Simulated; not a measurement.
## SrBi₃, space group Pm-3m: a convergence test of the plane-wave cutoff

Program: the Python package of the program (0.2.0).

`srbi3_ecut.py`
```python
# -*- coding: utf-8 -*-
import logging
import sys

import dft as az
import pandas as pd

logging.basicConfig(stream=sys.stdout, format="%(name)s: %(message)s")
logger = logging.getLogger("dft_job")
logger.setLevel(logging.INFO)

cell = (
    az.Lattice.cubic(5.052219)
    .space_group(221)
    .atom("Sr", (0.0, 0.0, 0.0))
    .atom("Bi", (0.5, 0.5, 0.0))
)

model = (
    cell.calculation()
    .kpoints(spacing=0.32)
    .occupations("cold", width=50 * az.meV)
    .functional("LDA")
)

rows = []
for value in [250, 350, 450, 550]:
    report = model.basis(value).run().report
    rows.append((value, report["free_energy_ev"] / len(report["lattice"]["sites"]), report["n_iterations"], report["n_pw"]))

table = pd.DataFrame(rows, columns=["cutoff (eV)", "F/atom (eV)", "iterations", "plane waves"])
print(table.round(5).to_string(index=False))

for row in rows[:-1]:
    shift = 1000 * (row[1] - rows[-1][1])
    logger.info(f"{row[0]}: {shift:+.2f} meV/atom" + ("  (within 5 meV)" if abs(shift) < 5 else ""))
```

```console
$ python srbi3_ecut.py
DeckWarning: basis.ecutwfc = 250 eV is below the records' recommended 420 eV, and the density's cutoff is lower with it unless basis.ecutrho_ratio is high enough to keep the records' density cutoff: compare with a run at a higher cutoff
DeckWarning: basis.ecutwfc = 350 eV is below the records' recommended 420 eV, and the density's cutoff is lower with it unless basis.ecutrho_ratio is high enough to keep the records' density cutoff: compare with a run at a higher cutoff
 cutoff (eV)  F/atom (eV)  iterations  plane waves
         250  -9925.20251           6         1189
         350  -9926.00215           6         1935
         450  -9926.00537           6         2801
         550  -9926.00574           6         3791
dft_job: 250: +803.23 meV/atom
dft_job: 350: +3.59 meV/atom  (within 5 meV)
dft_job: 450: +0.37 meV/atom  (within 5 meV)
```
(Warnings from the package without file and line.)

From 350 eV on it stays within 5 meV an atom of the value at 550 eV; the first row (250 eV) is off by 803.2 meV and the last but one by 0.37 meV. The energy falls steadily, as expected when plane waves are added.

The mesh is modest for a metal, so energies can be off by several to tens of meV an atom and pressures by half a GPa or more; differences at equal mesh fare better. Spin-orbit coupling, which matters for elements this heavy, is left out. This cell is a computed structure, which may not be the phase found in nature. Shifts are counted from the last row, which is itself no proven limit. Hardware and time: 9.1 s on 1 thread of Arm Neoverse V1 (shared host), peak memory 0.49 GiB.

(A comment or docstring line of the script was reworded after the run, the code is as it ran; lines on the test bed's own set-up are left out of the output.)
